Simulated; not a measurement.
**Trial inputs on AgO**

All trials start from this input:

```yaml
crystal:
  lattice:
    - [0.0, 2.408, 2.408]
    - [2.408, 0.0, 2.408]
    - [2.408, 2.408, 0.0]
  atoms:
    - { symbol: Ag, position: [0.0, 0.0, 0.0] }
    - { symbol: O, position: [0.75, 0.75, 0.75] }
basis:
  ecutwfc: 420
kpoints:
  mp_grid: { grid: [6, 6, 6] }
hamiltonian:
  xc: pbe
scf:
  occupations: { method: gaussian, width: 0.1 }
output:
  forces: true
  stress: true
  eigenvalues: true
```

Command:

```bash
dft run input.yaml --threads 1 --pin off --max-ram 1331MiB --backend cpu --events-out ev --progress --plain --runs-dir out
```

The run converges in 6 SCF iterations on 16 irreducible k-points: pressure 17.89 GPa, no gap.

The inputs are trials, many of them unsound on purpose. Their numbers show the effect of the settings and aren't properties of the material. Each trial's input is given as a difference from the reference's; energies are extrapolated to zero smearing where there is one, and pressure is positive in compression. Charged cells sit in a uniform background, and their pressures hang on that convention.

Trial 1 (one atom moved):

```diff
 crystal:
   atoms:
-    - { symbol: Ag, position: [0.0, 0.0, 0.0] }
+    - { symbol: Ag, position: [-0.0415282392, 0.0415282392, 0.0415282392] }
+total_charge: -0.5
 kpoints:
-  mp_grid: { grid: [6, 6, 6] }
+  mp_grid: { kspacing: 0.7 }
 hamiltonian:
-  xc: pbe
+  xc: pbesol
 scf:
-  occupations: { method: gaussian, width: 0.1 }
+  occupations: { method: methfessel_paxton, width: 0.037 }
+  mixing: { algorithm: broyden, ndim: 1, preconditioner: local_kerker }
+  max_iter: 80
```

The run converges in 10 SCF iterations on 18 irreducible k-points: pressure 20.73 GPa (with the neutralising background of the charged cell), largest force 1.111 eV/Å, no gap.

Trial 2:

```diff
 scf:
-  occupations: { method: gaussian, width: 0.1 }
+  occupations: { method: methfessel_paxton, width: 0.0089 }
+  n_extra_bands: 2
```

The run converges in 7 SCF iterations on 16 irreducible k-points: energy 0.55 meV per atom below the reference, pressure 17.86 GPa, no gap.

Trial 3:

```diff
 basis:
-  ecutwfc: 420
+  ecutwfc: 350
+  precision: f64
 hamiltonian:
-  xc: pbe
+  xc: rpbe
+  hubbard: { sites: [{ species: Ag, l: d, u_eff: 6.8 }] }
 output:
-  eigenvalues: true
+  eigenvalues: false
```

The run converges in 10 SCF iterations on 16 irreducible k-points: pressure 28.34 GPa. It warns that the cutoff lies under the recommended one, 420 eV for these potentials; that the count of filled bands differs between k-points. Under a U the state reached may not be the lowest.

Trial 4 (volume scaled):

```diff
 crystal:
   lattice:
-    - [0.0, 2.408, 2.408]
-    - [2.408, 0.0, 2.408]
-    - [2.408, 2.408, 0.0]
+    - [0.0, 2.2881557283, 2.2881557283]
+    - [2.2881557283, 0.0, 2.2881557283]
+    - [2.2881557283, 2.2881557283, 0.0]
 basis:
+  precision: f64
 kpoints:
-  mp_grid: { grid: [6, 6, 6] }
+  mp_grid: { grid: [2, 2, 2] }
+  band_path: { path: [VBM, CBM], npoints: 5 }
 hamiltonian:
-  xc: pbe
+  xc: rpbe
 scf:
-  occupations: { method: gaussian, width: 0.1 }
+  occupations: { method: tetrahedron_uncorrected }
+  eigensolver: { real_solve: false }
+  max_iter: 60
```

The run converges in 7 SCF iterations on 3 irreducible k-points: pressure 58.73 GPa, no gap. It warns that the printed bands weren't solved further after the SCF.

Trial 5 (origin moved):

```diff
 crystal:
   atoms:
-    - { symbol: Ag, position: [0.0, 0.0, 0.0] }
-    - { symbol: O, position: [0.75, 0.75, 0.75] }
+    - { symbol: Ag, position: [0.371, 0.023, 0.603] }
+    - { symbol: O, position: [1.121, 0.773, 1.353] }
 basis:
-  ecutwfc: 420
+  ecutwfc: "19 Ha"
 kpoints:
-  mp_grid: { grid: [6, 6, 6] }
+  mp_grid: { grid: [4, 4, 4] }
+  band_path: { path: [VBM, CBM], npoints: 5 }
 hamiltonian:
+  dispersion: d3bj
 scf:
+  algorithm: density_mixing
+  max_iter: 20
```

The run converges in 6 SCF iterations on 8 irreducible k-points: pressure 14.62 GPa, no gap.

Trial 6:

```diff
 basis:
+  ecutrho_ratio: 5
 kpoints:
-  mp_grid: { grid: [6, 6, 6] }
+  mp_grid: { grid: [5, 4, 2] }
 scf:
-  occupations: { method: gaussian, width: 0.1 }
+  occupations: { method: cold, width: 0.047 }
```

The run converges in 9 SCF iterations on 22 irreducible k-points: energy 17.7 meV per atom below the reference, pressure 17.50 GPa, largest force 0.581 eV/Å, no gap. It warns that the mesh lowers the symmetry.

Wall-clock times with 2 atoms in the input: PBE single point (3 runs), 1.8 to 3 s each; PBEsol single point, 2.8 s; RPBE+U single point, 3.6 s; RPBE single point, 4.5 s; PBE+D3(BJ) single point, 5.4 s. They ran on one thread (processor not recorded). This isn't a like-for-like benchmark. The program was a development build.
